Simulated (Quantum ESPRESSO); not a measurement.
BiS under changes of volume

One of the cells (43.618 Å³/atom); the others are scaled copies at fixed shape and fractional positions:

```
Bi S
1.0
     2.84711   -2.80452    0.00000
     2.84711    2.80452    0.00000
    -1.65829    0.00000   10.92523
Bi S
2 2
Direct
  0.81083 0.81083 0.65729
  0.18918 0.18918 0.34271
  0.26639 0.26639 0.61440
  0.73361 0.73361 0.38560
```

| Property | Result |
| --- | --- |
| Program | Quantum ESPRESSO 7.5 |
| Functional | LDA |
| Potentials or basis | PseudoDojo 0.4.1 SR LDA standard |
| Cutoff | 952 eV |
| Density cutoff | 3810 eV |
| k mesh | 7 × 7 × 3 |
| Occupations | fermi-dirac, width 0.05 eV |
| Spin | no spin polarisation |

```csv
volume (Å³/atom),energy over the lowest point (meV/atom),largest force (eV/Å)
41.001,0.00,0.157
41.873,1.80,0.096
42.745,7.92,0.168
43.618,17.90,0.299
44.490,31.32,0.424
45.362,47.82,0.541
46.235,?,?
```

What does the run at 46.235 Å³/atom give?

Energy over the lowest point 67.06 meV/atom; largest force 0.650 eV/Å.

Worked out: A Birch-Murnaghan fit of order 3 (a polynomial in V^(-2/3)) to the other rows has its minimum at 41.10 Å³/atom with B0 = V·E''(V) = 41 GPa and B' = 4.3 at fixed shape and positions, which overstates the stiffness. It gives 67.09 meV/atom at 46.235 Å³/atom, against the run's 67.06.

Energies are extrapolated to zero smearing.

Run times: 7 timed runs behind this (LDA single point; inputs of 4 atoms) needed 99 s to 2.5 min of wall time each (median 2.2 min), on 2 MPI ranks of Arm Neoverse V2. Launch command: `OMP_NUM_THREADS=1 mpirun -n 2 pw.x -nk 2 -in pw.in > pw.out`. The hosts were shared, so the times are rough.
